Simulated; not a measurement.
The system is Li2S.

```xyz
3
Lattice="0.0000 2.8445 2.8445 2.8445 0.0000 2.8445 2.8445 2.8445 0.0000" Properties=species:S:1:pos:R:3 pbc="T T T"
S     0.0000    0.0000    0.0000
Li    4.2668    4.2668    4.2668
Li    1.4223    1.4223    1.4223
```

- Program: an electronic-structure code
- Task: relaxation of cell and atoms
- Functional: PBE
- Dispersion: D3(BJ)
- Potentials or basis: built-in PAW
- Cutoff: 420 eV (not typed: the program's choice for these potentials)
- k mesh: 8 × 8 × 8
- Occupations: fermi-dirac, width 0.05 eV
- Spin: no spin polarisation

At the start: volume 15.34 Å³/atom.

Q: How do energy, volume and symmetry change on relaxing?

A: It ends after 5 steps and the volume is 14.40 Å³/atom (-6.2 %); space group Fm-3m (No. 225, to 0.05 Å).

Step by step:
| step | energy change (eV) | largest force (eV/Å) | volume (Å³) |
| --- | --- | --- | --- |
| 1 | 0.0000 | 0.0000 | 46.03 |
| 2 | -0.0211 | 0.0000 | 44.21 |
| 3 | -0.0245 | 0.0000 | 43.09 |
| 4 | -0.0246 | 0.0000 | 43.19 |
| 5 | -0.0245 | 0.0000 | 43.19 |

Final structure:
```
S Li
1.0
     0.00000    2.78472    2.78472
     2.78472    0.00000    2.78472
     2.78472    2.78472    0.00000
S Li
1 2
Direct
  0.00000 0.00000 0.00000
  0.75000 0.75000 0.75000
  0.25000 0.25000 0.25000
```

Caveat: the plane-wave basis is chosen anew once the cell has moved, so the energies of steps on either side of that aren't comparable.

Time and hardware: the PBE+D3(BJ) cell relaxation behind this (3 atoms in its input) took 4.1 s (wall time) on 2 threads of Intel Xeon Platinum 8259CL (Skylake/Cascade Lake), with a peak memory of 0.37 GiB. Launch command: `dft run input.yaml --threads 2 --pin off --max-ram 5632MiB --backend cpu --events-out ev --progress --plain --runs-dir out`. The host was shared with other jobs. The program was a development build.
